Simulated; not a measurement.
Working through a single point from an input typed as a dict of ZrAu2, space group I4/mmm

Computed with the program's Python interface.

At the Python prompt:
```pycon
>>> from collections import Counter
>>> import dft as az
>>> import numpy as np
>>> inputs = {
...     'crystal': {
...         'lattice': [
...             [-1.785221, 1.785221, 4.41547],
...             [1.785221, -1.785221, 4.41547],
...             [1.785221, 1.785221, -4.41547],
...         ],
...         'atoms': [
...             {'symbol': 'Zr', 'position': [0.0, 0.0, 0.0]},
...             {'symbol': 'Au', 'position': [0.668318, 0.668318, 0.0]},
...             {'symbol': 'Au', 'position': [0.331682, 0.331682, 0.0]},
...         ],
...     },
...     'kpoints': {'mp_grid': {'grid': [9, 9, 9]}},
...     'hamiltonian': {'xc': 'pbesol'},
...     'scf': {'occupations': {'method': 'cold', 'width': 0.15}},
...     'basis': {'ecutwfc': '38 Ry'},
...     'output': {'stress': True, 'eigenvalues': True},
... }
>>> outcome = az.Session.from_dict(inputs).plan(threads=1).execute()

>>> data = outcome.report
>>> {key: value for key, value in data.items() if isinstance(value, (int, float)) and 'ev' in key}
{'n_hpsi_unsolved_levels': 1054, 'gap_by_band_count_ev': -0.29077437460668065, 'fermi_energy_ev': 18.825797683378102, 'harris_foulkes_ev': -30144.734015113587, 'free_energy_ev': -30144.73401509875, 'internal_energy_ev': -30144.730872154727, 'lagrangian_ev': -30144.73401509875, 'energy_sigma0_ev': -30144.732967450742, 'lagrangian_sigma0_ev': -30144.732967450742, 'lagrangian_above_aufbau_ev': -0.002254839880123356, 'entropy_ts_ev': 0.003142944022713192, 'loop_fermi_energy_ev': 18.825797683378102, 'occupations_fermi_energy_ev': 18.825797683378102}
>>> for key in ('converged', 'n_iterations', 'n_electrons', 'n_kpoints', 'n_pw', 'n_symmetry_ops', 'free_energy_ev', 'fermi_energy_ev'):
...     print(f'{key:18s} {data[key]}')
...
converged          True
n_iterations       6
n_electrons        50.0
n_kpoints          75
n_pw               1509
n_symmetry_ops     16
free_energy_ev     -30144.73401509875
fermi_energy_ev    18.825797683378102
>>> print('pressure by term (GPa)')
pressure by term (GPa)
>>> for term, tensor in data['stress_terms_gpa'].items():
...     if np.any(tensor):
...         print(f'  {term:28s} {np.trace(np.array(tensor)) / 3:12.3f}')
...
  kinetic                          2923.376
  hartree                          1745.413
  ewald                           -6298.738
  local_pseudopotential            2713.216
  nonlocal_pseudopotential         -833.728
  augmentation                      273.858
  nlcc                             -163.501
  xc                               -364.203
  augmentation_tail                  -0.015
  scf_correction                     -0.006
  pulay_correction                    0.007
>>> print(f'  {"total":28s} {np.trace(np.array(data["stress_gpa"])) / 3:12.3f}')
  total                              -4.322
>>> print('band  energy (eV)  occupation (first spin channel), at k =', data['kpoints_frac'][0])
band  energy (eV)  occupation (first spin channel), at k = [0.0, 0.0, 0.0]
>>> for band, (e, occ) in enumerate(zip(data['eigenvalues_ev'][0], data['occupations'][0]), start=1):
...     print(f'{band:4d} {e:12.4f} {occ:9.4f}')
...
   1     -87.7372    2.0000
   2     -87.7290    2.0000
   3     -39.1945    2.0000
   4     -39.1172    2.0000
   5     -39.0918    2.0000
   6     -39.0918    2.0000
   7     -39.0280    2.0000
   8     -39.0280    2.0000
   9     -30.8239    2.0000
  10      -8.9069    2.0000
  11      -8.7749    2.0000
  12      -8.7749    2.0000
  13       9.5462    2.0000
  14      12.4391    2.0000
  15      13.0323    2.0000
  16      13.0874    2.0000
  17      13.2997    2.0000
  18      13.6332    2.0000
  19      13.7899    2.0000
  20      13.7899    2.0000
  21      14.0032    2.0000
  22      14.0032    2.0000
  23      15.1304    2.0000
  24      16.7696    2.0000
  25      18.8344    0.7246
  26      19.1128    0.0010
  27      19.1128    0.0010
  28      20.2659    0.0000
  29      21.3064    0.0000
  30      25.2492    0.0000
>>> told = Counter((n['data']['severity'], n['data']['kind']) for n in outcome.notices if n['event'] == 'notice')
>>> for (severity, kind), count in sorted(told.items()):
...     print(f'{severity:8s} {kind} x{count}')
...
audit    band_cg_iterations x1
audit    preconditioner_resolved x1
```

What to keep in mind:
- Absolute energies stand on the zero of these potentials, so only differences at equal settings mean something. A total without «per atom» is that of the cell as typed.
- The computed bands are complete only to about 2.7 eV above the Fermi level.
- The mesh is modest for a metal, so energies can be off by several to tens of meV an atom and pressures by half a GPa or more; differences at equal mesh fare better.
- Only differences from the Fermi energy are physical; the zero of the scale is a convention.
- A gap by band count of zero or less means overlapping bands, a metal.
- Pressure is positive in compression.
- This cell is a computed structure, which may not be the phase found in nature.
- Gaps and levels are Kohn-Sham values on a finite set of k-points, without spin-orbit coupling.
- Timing: 5.2 s on 1 thread of AMD EPYC 7R43 64-Core Processor (Zen 3) (shared host), peak memory 0.5 GiB.

(Lines on the test bed's own set-up are left out of the output.)
